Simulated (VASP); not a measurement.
BaNi2P2:

```
CELL_PARAMETERS angstrom
-1.95475 1.95475 6.04113
1.95475 -1.95475 6.04113
1.95475 1.95475 -6.04113
ATOMIC_POSITIONS crystal
Ba 0.00000 0.00000 0.00000
Ni 0.25000 0.75000 0.50000
Ni 0.75000 0.25000 0.50000
P 0.33923 0.33923 0.00000
P 0.66077 0.66077 0.00000
```

The cell is a database's computed one.

| Property | Result |
| --- | --- |
| Program | VASP 6.6.1 |
| Task | relaxation of cell and atoms |
| Functional | revPBE |
| Potentials or basis | VASP PAW PBE potentials, release 64 (Ba_sv, Ni, P) |
| Cutoff | 600 eV |
| k mesh | 7 × 7 × 7 |
| Occupations | fermi-dirac, width 0.05 eV |
| Spin | collinear spin, ferromagnetic start |
| Starting moments | [0.0, 1.0, 1.0, 0.0, 0.0] μB |

At the start: pressure 3.9 GPa; volume 18.47 Å³/atom.

Question: How do energy, volume and symmetry change on relaxing?

Answer: Over 12 steps the energy falls by 9.6 meV/atom and the volume is 19.14 Å³/atom (+3.6 %); space group I4/mmm (No. 139, to 0.05 Å); moment 0.00 μB per cell.

The path:
| step | energy change (eV) | largest force (eV/Å) | pressure (GPa) | volume (Å³) |
| --- | --- | --- | --- | --- |
| 1 | 0.0000 | 0.4315 | 3.87 | 92.33 |
| 2 | -0.0221 | 0.2957 | -2.55 | 98.42 |
| 3 | -0.0465 | 0.0089 | -0.06 | 95.77 |
| 4 | -0.0465 | 0.0011 | 0.02 | 95.70 |
| 5 | -0.0471 | 0.0017 | 0.02 | 95.66 |
| 6 | -0.0480 | 0.0050 | 0.08 | 95.54 |
| 7 | -0.0480 | 0.0055 | 0.08 | 95.54 |
| 8 | -0.0480 | 0.0175 | -0.09 | 95.73 |
| 9 | -0.0480 | 0.0120 | 0.00 | 95.64 |
| 10 | -0.0480 | 0.0127 | -0.01 | 95.65 |
| 11 | -0.0480 | 0.0052 | -0.01 | 95.68 |
| 12 | -0.0480 | 0.0011 | -0.01 | 95.69 |

Final structure:
```cif
data_structure
_symmetry_space_group_name_H-M 'P 1'
_symmetry_Int_Tables_number 1
_cell_length_a 6.6647
_cell_length_b 6.6647
_cell_length_c 6.6647
_cell_angle_alpha 145.256
_cell_angle_beta 145.256
_cell_angle_gamma 49.953
_cell_volume 95.69
loop_
_atom_site_label
_atom_site_type_symbol
_atom_site_fract_x
_atom_site_fract_y
_atom_site_fract_z
_atom_site_occupancy
Ba1 Ba 0.00000 0.00000 0.00000 1
Ni1 Ni 0.25000 0.75000 0.50000 1
Ni2 Ni 0.75000 0.25000 0.50000 1
P1 P 0.33997 0.33997 0.00000 1
P2 P 0.66003 0.66003 0.00000 1
```

Caveat: the PAW data sets were made with another functional, which shifts forces and pressure a little.

Cost: the revPBE cell relaxation behind this (5 atoms in its input) took 56 min (wall time) on one MPI rank of AMD EPYC 9R45 (Zen 5). Launch command: `mpirun -np 1 vasp_std > vasp.out`. The host was shared with other jobs, which can slow a run.
